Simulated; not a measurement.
MnPt: single point with PBE

The system is MnPt.

```
Pt Mn
1.0
     2.83000    0.00000    0.00000
     0.00000    2.83000    0.00000
     0.00000    0.00000    3.66000
Pt Mn
1 1
Direct
  0.50000 0.50000 0.50000
  0.00000 0.00000 0.00000
```

| Item | Value |
| --- | --- |
| Program | unnamed code |
| Task | single point |
| Functional | PBE |
| Potentials or basis | all-electron LAPW, scalar-relativistic |
| Cutoff | 266 eV (chosen from the basis error) |
| Basis error allowed | 0.001 eV/atom |
| k mesh | 9 × 9 × 7 |
| Occupations | gaussian, width 0.05 eV |
| Spin | collinear spin, ferromagnetic start |
| Starting moments | [0.0, 4.0] μB |

| Property | Result |
| --- | --- |
| Pressure | 4.4 GPa |
| Band gap on the k mesh | none (metal or under the smearing width) |
| Net moment | 4.16 μB per cell |
| Absolute moment | 4.27 μB per cell |
| Site moments | Pt +0.35; Mn +3.79 μB |

Stress tensor (GPa, compression positive):
```
5.94 0.00 0.00
0.00 5.94 0.00
0.00 0.00 1.42
```

Levels at points of the mesh, in eV from the Fermi level:
Spin up:
```
           k point  band 29  band 30  band 31  band 32  band 33  band 34
(0.00, 0.00, 0.00)    -0.43    -0.09    -0.09     2.92    10.27    10.46
```
Spin down:
| k point | band 23 | band 24 | band 25 | band 26 | band 27 | band 28 | band 29 | band 30 |
| --- | --- | --- | --- | --- | --- | --- | --- | --- |
| (0.00, 0.00, 0.00) | -5.29 | -2.30 | -2.30 | -1.04 | 0.51 | 1.71 | 2.54 | 2.64 |

Wall time 32 s on 2 threads of Arm Neoverse V1 (shared host), peak memory 0.59 GiB.

The run has no spin-orbit coupling, so splittings on Pt are missing.
